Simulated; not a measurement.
**BaLiF3 (Pm-3m): zone-centre phonons and dielectric response**

Perturbation theory with PBEsol in a plane-wave code on the PBEsol cell, ground state and force constants on a 6×6×6 mesh. (Simulation; spin polarisation is off.)

Space group Pm-3m (No. 221), cubic; conventional cell a = 3.958 Å, 12.40 Å³ an atom. Around Ba lie 12 F at 2.80 Å; around Li lie 6 F at 1.98 Å; around F lie 2 Li at 1.98 Å and 4 Ba at 2.80 Å.

```
Ba Li F
1.0
     3.95832    0.00000    0.00000
     0.00000    3.95832    0.00000
     0.00000    0.00000    3.95832
Ba Li F
1 1 3
Direct
  0.00000 0.00000 0.00000
  0.50000 0.50000 0.50000
  0.00000 0.50000 0.50000
  0.50000 0.50000 0.00000
  0.50000 0.00000 0.50000
```

Optical modes without the longitudinal term:
```tsv
ω (cm⁻¹)	degeneracy	IR intensity, summed over the level ((D/Å)²/amu)
126	3	16.09
181	3	0.00
319	3	1.72
384	3	15.13
```

All optical modes at Γ are real, from 126 to 384 cm⁻¹ without the longitudinal term; this says nothing of other wave vectors. With the long-range field the highest mode reaches 497 cm⁻¹. Of the real levels 3 are infrared active, the strongest at 126 cm⁻¹.

ε∞: 2.69 in all directions. With the ions relaxed, ε⁰ is 15.6 in all directions. Born charges, averaged over directions: Ba +2.78, Li +1.05, F -1.28 e.

For comparison, on the r2SCAN cell the mean ε∞ is 2.50 with r2SCAN (ground state on 6×6×6; least gap 7.40 eV), 2.63 with PBE (ground state on 6×6×6; least gap 6.74 eV).

The runs are scalar-relativistic, without spin-orbit coupling.

Time and hardware: 8 timed runs behind this took 1.9 to 29 s of wall time each (median 5.2 s), on 2 threads of AMD EPYC 7R13 (Zen 3). Among them: PBE band structure (5 atoms), 1.9 s; r2SCAN single point (5 atoms), 2.2 s; PBEsol relaxation (5 atoms), 3.6 s; PBE relaxation (5 atoms), 3.6 s; r2SCAN relaxation (5 atoms), 6.7 s; PBEsol phonon run, 29 s. Each time covers all that its run computed. The hosts were shared, so the times are rough. The program was a development build.
